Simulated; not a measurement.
## Varying the input for MnHg

All trials start from this input:

```yaml
crystal:
  lattice:
    - [3.315, 0.0, 0.0]
    - [0.0, 3.315, 0.0]
    - [0.0, 0.0, 3.315]
  atoms:
    - { symbol: Mn, position: [0.5, 0.5, 0.5], spin: 4.0 }
    - { symbol: Hg, position: [0.0, 0.0, 0.0] }
basis:
  ecutwfc: 420
kpoints:
  mp_grid: { grid: [4, 4, 4] }
hamiltonian:
  xc: pbe
scf:
  occupations: { method: gaussian, width: 0.1 }
  lower_state_search: "off"
output:
  forces: true
  stress: true
  eigenvalues: true
  populations: true
magnetization:
  spin_polarized: true
```

Command:

```bash
dft run input.yaml --threads 1 --pin off --max-ram 1331MiB --backend cpu --events-out ev --progress --plain --runs-dir out
```

The run converges in 10 SCF iterations on 10 irreducible k-points: pressure -1.02 GPa, no gap, cell moment 3.72 μB.

Settings here are deliberately varied, not converged. Each trial's input is given as a difference from the reference's; energies are extrapolated to zero smearing where there is one, and pressure is positive in compression.

Trial 1:

```diff
 crystal:
   atoms:
-    - { symbol: Mn, position: [0.5, 0.5, 0.5], spin: 4.0 }
+    - { symbol: Mn, position: [0.5, 0.5, 0.5], spin: 4.13 }
+  symmetry: { time_reversal: false }
 kpoints:
-  mp_grid: { grid: [4, 4, 4] }
+  mp_grid: { grid: [2, 2, 2], shift: [0.79, 0.14, 0.8] }
 hamiltonian:
-  xc: pbe
+  xc: pw92
```

How does this run end?

The program refuses the input:

```text
Error: inconsistent input (crystal.symmetry.time_reversal, crystal.symmetry.detect): time_reversal: false is refused where crystal.symmetry.detect is not typed false — with detection left on, false cannot take time reversal from the run: detection, or the section that takes its place, decides whether it is kept …
```

Next try, with these keys changed back:

```diff
 crystal:
-  symmetry: { time_reversal: false }
```

The run converges in 10 SCF iterations on 8 irreducible k-points: pressure -8.35 GPa, no gap, cell moment 4.25 μB. It warns that the mesh lowers the symmetry.

Trial 2:

```diff
 crystal:
   atoms:
-    - { symbol: Mn, position: [0.5, 0.5, 0.5], spin: 4.0 }
+    - { symbol: Mn, position: [0.5, 0.5, 0.5], spin: 4.13 }
 basis:
-  ecutwfc: 420
+  ecutrho_ratio: 5
 kpoints:
-  mp_grid: { grid: [4, 4, 4] }
+  mp_grid: { grid: [1, 3, 1] }
 hamiltonian:
-  xc: pbe
+  xc: revpbe
+  dispersion: d4
 scf:
-  lower_state_search: "off"
+  max_iter: 100
+  self_checks: high
+accuracy: high
```

How does this run end?

The run converges in 9 SCF iterations on 2 irreducible k-points: pressure -11.38 GPa, no gap, cell moment 4.33 μB. It warns that the mesh lowers the symmetry.

Trial 3 (volume scaled):

```diff
 crystal:
   lattice:
-    - [3.315, 0.0, 0.0]
-    - [0.0, 3.315, 0.0]
-    - [0.0, 0.0, 3.315]
+    - [3.3050250149, 0.0, 0.0]
+    - [0.0, 3.3050250149, 0.0]
+    - [0.0, 0.0, 3.3050250149]
   atoms:
-    - { symbol: Mn, position: [0.5, 0.5, 0.5], spin: 4.0 }
+    - { symbol: Mn, position: [0.5, 0.5, 0.5], spin: -3.0 }
 basis:
-  ecutwfc: 420
+  ecutwfc: 230
+  ecutrho_ratio: 6
 scf:
+  n_extra_bands: 2
+  convergence: { dr2_threshold: "1e-9 eV" }
```

What does the program give?

The run converges in 11 SCF iterations on 10 irreducible k-points: energy 3.04 eV per atom above the reference, pressure 6.56 GPa (unreliable at so low a cutoff), no gap, cell moment -3.72 μB. It warns that the cutoff lies under the recommended one, 420 eV for these potentials; that the bands leave little room for a larger moment; that the SCF threshold is loose for the stress.

Trial 4:

```diff
 crystal:
   atoms:
-    - { symbol: Mn, position: [0.5, 0.5, 0.5], spin: 4.0 }
+    - { symbol: Mn, position: [0.5, 0.5, 0.5], spin: 4.13 }
 kpoints:
-  mp_grid: { grid: [4, 4, 4] }
+  mp_grid: { grid: [4, 1, 4], shift: [0.25, 0.25, 0.25] }
```

How does this run end?

The run converges in 10 SCF iterations on 10 irreducible k-points: energy 80.9 meV per atom above the reference, pressure -1.77 GPa, no gap, cell moment 3.50 μB. It warns that the mesh lowers the symmetry.

Trial 5:

```diff
 crystal:
   atoms:
-    - { symbol: Mn, position: [0.5, 0.5, 0.5], spin: 4.0 }
+    - { symbol: Mn, position: [0.5, 0.5, 0.5], spin: 4.13 }
 kpoints:
-  mp_grid: { grid: [4, 4, 4] }
+  mp_grid: { grid: [1, 1, 1] }
+  band_path: { path: [[0, 0, 0], [0.5, 0, 0], [0.5, 0.5, 0.5]], npoints: 8 }
 hamiltonian:
-  xc: pbe
+  xc: blyp
 scf:
+  eigensolver: { mixed_precision: false }
+  max_iter: 50
```

What happens?

The run converges in 11 SCF iterations on 1 irreducible k-point: pressure -8.36 GPa, no gap, cell moment 3.00 μB.

Trial 6 (volume scaled):

```diff
 crystal:
   lattice:
-    - [3.315, 0.0, 0.0]
-    - [0.0, 3.315, 0.0]
-    - [0.0, 0.0, 3.315]
+    - [3.6547005524, 0.0, 0.0]
+    - [0.0, 3.6547005524, 0.0]
+    - [0.0, 0.0, 3.6547005524]
   atoms:
-    - { symbol: Mn, position: [0.5, 0.5, 0.5], spin: 4.0 }
+    - { symbol: Mn, position: [0.5, 0.5, 0.5], spin: -0.5 }
 kpoints:
-  mp_grid: { grid: [4, 4, 4] }
+  mp_grid: { grid: [2, 2, 2] }
+  band_path: { path: [VBM, CBM], npoints: 5 }
 scf:
-  occupations: { method: gaussian, width: 0.1 }
+  occupations: { method: fermi_dirac, width: "100 K" }
```

How does this run end?

The run converges in 15 SCF iterations on 4 irreducible k-points: energy 347 meV per atom above the reference, pressure -8.25 GPa, no gap, cell moment -5.25 μB.

Cost: 7 of the runs behind this (inputs of 2 atoms) took 2.7 to 13 s of wall time each (median 3.7 s), on one thread (processor not recorded). For example: revPBE+D4 single point, 3.4 s; PBE single point (4 runs), 2.7 to 13 s each; BLYP single point, 3.9 s. This isn't a like-for-like benchmark. The program was a development build.
